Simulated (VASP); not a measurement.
Input of a VASP 6.6.1 run:

Contents of INCAR:

```
  PREC = Accurate
  ENCUT = 520
  EDIFF = 1E-7
  ISMEAR = 0
  SIGMA = 0.15
  LREAL = False
  LASPH = True
  NELM = 80
  ALGO = Normal
  ISIF = 2
  LWAVE = False
  LCHARG = True
  GGA = CA
  LELF = True
  LVHAR = True
  NBANDS = 10
```

KPOINTS

```
Automatic mesh
0
Gamma
  15 15 12
```

Contents of POSCAR:

```
MgSb
1.0
    3.5115525329      0.0000000000      0.0000000000
   -1.7557762665      3.0410937002      0.0000000000
    0.0000000000      0.0000000000      4.5549546000
Mg Sb
1 1
Direct
    0.0000000000      0.0000000000      0.0000000000
    0.6666666667      0.3333333333      0.5000000000
```

Potentials or basis: VASP PAW LDA potentials, release 64 (Mg, Sb).

Command:

```sh
$ cat potpaw_LDA.64/Mg/POTCAR potpaw_LDA.64/Sb/POTCAR > POTCAR
$ mpirun -np 1 vasp_std > vasp.out
```

(1) Estimate the pressure.

(2) What does it give for the band gap on the k mesh?

Answers

(1) -1.9 GPa.

(2) none (metal or under the smearing width).

The LDA single point behind this (2 atoms in its input) needed 42 s (wall time) on one MPI rank of AMD EPYC 9R45 (Zen 5). The host was shared, so the time is rough.
